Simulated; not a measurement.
Runs of the program on CaS (Oldhamite). Symmetry: Fm-3m, No. 225, cubic system. The conventional cell has a = 5.686 Å, b = 5.686 Å, c = 5.686 Å, α = 90.00°, β = 90.00°, γ = 90.00°. Ca (site symmetry m-3m) has 6 S at 2.84 Å as nearest neighbours. Around S (site symmetry m-3m) lie 6 Ca at 2.84 Å.

```csv
task,level,cutoff (eV),points for each segment of the path,gap on the mesh (eV),pressure (GPa),V0 of scaled cells (Å³/atom),B0 (GPa)
equation of state,r2SCAN,500,-,-,-,(a),61
band structure,r2SCAN,500,14,(b),(c),-,-
equation of state,PBEsol,420,-,-,-,22.34,62
band structure,PBEsol,420,14,2.23,-1.6,-,-
```

Alike in all rows: potentials or basis built-in PAW; no spin polarisation; cell as given; k mesh 8 × 8 × 8; smearing fermi-dirac 0.05 eV.

Q: Estimate the missing entries.

A: (a) 23.10; (b) 2.79; (c) 0.3.

Caveats: the PAW data sets come from PBE, with cores solved anew for the run's functional, which leaves a small shift of forces and pressure (some runs); the PAW data sets were made with another functional, which shifts forces and pressure a little (some runs).

Runs at the PBE level aren't shown here.

Wall time of the runs with 2 atoms in the input: PBEsol band structure, 1.9 s; r2SCAN band structure, 3 s; PBEsol equation of state, 5 s; r2SCAN equation of state, 10 s. They ran on 2 threads of Arm Neoverse V2. This isn't a like-for-like benchmark. The hosts were shared with other jobs. The program was a development build.
